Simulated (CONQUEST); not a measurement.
The system is HfN.

```xyz
4
Lattice="3.1905 0.0000 0.0000 0.0000 3.1905 0.0000 0.0000 0.0000 4.5120" Properties=species:S:1:pos:R:3 pbc="T T T"
Hf    0.0000    0.0000    0.0000
Hf    1.5952    1.5952    2.2560
N     0.0000    0.0000    2.2560
N     1.5952    1.5952    0.0000
```

| Property | Result |
| --- | --- |
| Program | CONQUEST 1.3 |
| Task | single point |
| Functional | PBE |
| Potentials or basis | PseudoDojo NC PBE, DZP, grid cutoff 150 Ha |
| k mesh | 8 × 8 × 6 |
| Occupations | fermi-dirac, width 0.05 eV |
| Spin | no spin polarisation |

On this cell: pressure 6.1 GPa; largest force zero by symmetry; band gap on the k mesh none (metal or under the smearing width).

The same run follows on a disturbed copy (atoms moved at random, drawn with an rms of 0.05 Å):

```xyz
4
Lattice="3.1905 0.0000 0.0000 0.0000 3.1905 0.0000 0.0000 0.0000 4.5120" Properties=species:S:1:pos:R:3 pbc="T T T"
Hf    0.0159    0.0224    0.0837
Hf    1.6112    1.6177    2.3397
N     0.0271    3.1649    2.2327
N     1.6223    1.5696    4.4887
```

Q: What changes?

A: The energy (extrapolated to zero smearing) moves by +45.1 meV/atom; pressure 8.9 GPa; largest force 1.539 eV/Å; band gap on the k mesh none (metal or under the smearing width).

Forces in eV/Å, atoms in the order of the input:
```
Hf   0.136 -0.596 -1.383
Hf   0.136 -0.596 -1.383
N   -0.131  0.579  1.420
N   -0.131  0.579  1.420
```

Caveats: the box holds several primitive cells, so bands are folded and the points are those of the box's own zone; the basis of atomic orbitals isn't converged, which shifts pressures, moduli and gaps; the run breaks the cell's symmetry a little (some runs).

Cost: of two timed runs behind this (PBE single point), the shorter took 2.1 min of wall time and the longer 2.2 min, on one thread of AMD EPYC 9R45 (Zen 5). Launch command: `Conquest`. The hosts were shared with other jobs.
